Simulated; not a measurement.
# A point defect in MoSe2

Theory: DFT PBE, scalar-relativistic, plane waves, PAW. (420 eV cutoff, 2×2×2 k-mesh, shifted by half a step, Gaussian smearing of 0.01 eV, collinear spin)

Host crystal, relaxed:

```yaml
crystal:
  lattice:
    - [1.66048, 0.95868, 7.49575]
    - [-1.66048, 0.95868, 7.49575]
    - [0.00000, -1.91736, 7.49575]
  atoms:
    - { symbol: Mo, position: [0.66678, 0.66678, 0.66678] }
    - { symbol: Se, position: [0.40765, 0.40765, 0.40765] }
    - { symbol: Se, position: [0.25924, 0.25924, 0.25924] }
```

Supercell of 39 atoms, rows in host cell vectors: -1 -2 2; -2 2 -1; 2 -1 -2. Atoms relax at the host's cell from a start displaced at random by 0.06 Å near the defect, so other minima may exist. The cell is small, so energies carry finite-size errors of tenths of an eV. The host's Kohn–Sham gap is 1.42 eV. Atoms are taken from and returned to the elements' standard states.

The defect is an interstitial at (0.812, 0.844, 0.844) of the host cell.

```tsv
charge	E_f at the valence band top (eV)	moment (μB)	largest move (Å)	atoms near the site
0	4.49	6.00	0.23	3 Se at 2.67 Å, 3 Se at 2.94 Å, 1 Mo at 3.43 Å
```

Question: Which element is it? Judge by the nearest distance in charge 0 and covalent radii.
A. Si
B. Zr
C. Al
D. Mo
E. Rb

Answer: D. The nearest neighbour is Se at 2.67 Å, and the summed covalent radii with Se are 2.41 Å for Al, 2.74 Å for Mo, 3.40 Å for Rb, 2.31 Å for Si, 2.95 Å for Zr, so Mo fits best. Bonds can miss such sums by a tenth of an ångström or more.

This form isn't the usual stable structure of the compound.

Time and hardware: 4 of the runs behind this needed 3.3 s to 37 min of wall time each, on 1 to 4 threads of Arm Neoverse V1 or Intel Xeon at 2.5 GHz (Skylake/Cascade Lake), where recorded. Of these: PBE single point (39 atoms), 51 s on 4 threads; PBE relaxation (40 atoms), 37 min on 4 threads. Each time covers all that its run computed. Some machines were shared with other jobs. The program was a development build.
